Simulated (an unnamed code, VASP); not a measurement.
## CsBr in VASP and in the unnamed code

File INCAR:

```
SYSTEM = CsBr
PREC = Accurate ; ENCUT = 520
EDIFF = 1E-6 ; ISMEAR = 0
SIGMA = 0.02 ; LREAL = .FALSE.
LASPH = .TRUE. ; NELM = 100
ALGO = Fast ; ISIF = 2
LWAVE = .FALSE. ; LCHARG = .FALSE.
GGA = PE ; NBANDS = 15
```

Contents of KPOINTS:

```
Automatic mesh
0
G
  6 6 6
  0 0 0
```

Contents of POSCAR:

```
CsBr
1.0
    4.2860000000      0.0000000000      0.0000000000
    0.0000000000      4.2860000000      0.0000000000
    0.0000000000      0.0000000000      4.2860000000
Cs Br
1 1
Direct
    0.0101656556      0.0025361643     -0.0006696220
    0.5000000000      0.5000000000      0.5000000000
```

Input for the unnamed code:

```yaml
crystal:
  lattice:
    - [4.286, 0.0, 0.0]
    - [0.0, 4.286, 0.0]
    - [0.0, 0.0, 4.286]
  atoms:
    - { symbol: Cs, position: [0.0101656556, 0.0025361643, -0.000669622] }
    - { symbol: Br, position: [0.5, 0.5, 0.5] }
basis:
  ecutwfc: 420
kpoints:
  mp_grid: { grid: [6, 6, 6] }
hamiltonian:
  xc: pbe
scf:
  occupations: { method: gaussian, width: 0.02 }
output:
  forces: true
  stress: true
  eigenvalues: true
```

Change from the starting cell: one atom moved.

Alike in both runs: task single point; functional PBE; k mesh 6 × 6 × 6; occupations gaussian, width 0.02 eV; no spin polarisation.

|  | VASP | unnamed code |
| --- | --- | --- |
| version | VASP 6.6.1 | unnamed code |
| potentials or method | VASP PAW PBE potentials, release 64 (Cs_sv, Br) | scalar-relativistic, plane waves, PAW |
| plane-wave cutoff (eV) | 520 | 420 |
| valence electrons in the cell | 16 | 16 |

The unnamed code gave:

* gap on the k mesh at the Fermi level (eV): 4.53
* least direct gap on the mesh (eV): 4.53
* pressure (GPa): 1.1
* rms of the force components (eV/Å): 0.023

Problem. Estimate VASP's values.

Solution. gap on the k mesh at the Fermi level (eV): 4.52; least direct gap on the mesh (eV): 4.52; pressure (GPa): 1.1; rms of the force components (eV/Å): 0.023.

Atom by atom the forces differ by 0.000 eV/Å (rms over components). The functional is the same, so the differences come from potentials, cutoffs and numerics.

Caveats: spin-orbit coupling is left out, which moves the levels of the heavy elements.

How long it took:

- unnamed code: 21 s of wall time on 1 thread (processor not recorded), started by `dft run input.yaml --threads 1 --pin off --max-ram 1331MiB --backend cpu --events-out ev --progress --plain --runs-dir out`.

Each time is that of a single run on a host shared with other jobs, which can slow it. A time includes anything else that the run computed. The unnamed code was a development build. These times show the scale of the cost.
